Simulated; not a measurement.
Crystal: NaBi.

```
Bi Na
1.0
     3.40520    0.00000    0.00000
     0.00000    3.40520    0.00000
     0.00000    0.00000    4.86714
Bi Na
1 1
Direct
  0.00000 0.00000 0.00000
  0.50000 0.50000 0.50000
```

The cell is a database's computed one.

Base run:

* Program: an electronic-structure code
* Functional: PBE
* Potentials or basis: built-in PAW
* Cutoff: 420 eV (not typed: the program's choice for these potentials)
* k mesh: 8 × 8 × 6
* Occupations: gaussian, width 0.025 eV
* Spin: no spin polarisation

Its results: band gap on the k mesh none (metal or under the smearing width); pressure 0.8 GPa.

The run is repeated on the same cell with these changes: functional from PBE to BLYP; occupations from gaussian, width 0.025 eV to methfessel-paxton, width 0.2 eV. What comes out?

Band gap on the k mesh none (metal or under the smearing width); pressure 2.5 GPa.

Caveats: spin-orbit coupling is left out, which moves the levels of the heavy elements; the PAW data sets come from PBE, with cores solved anew for the run's functional, which leaves a small shift of forces and pressure (some runs).

Cost: of two timed runs behind this (inputs of 2 atoms), the shorter took 7.3 s of wall time and the longer 8.2 s, on 2 threads of Intel Xeon at 2.5 GHz (Skylake/Cascade Lake). Among them: PBE single point, 8.2 s. The hosts were shared with other jobs. The program was a development build.
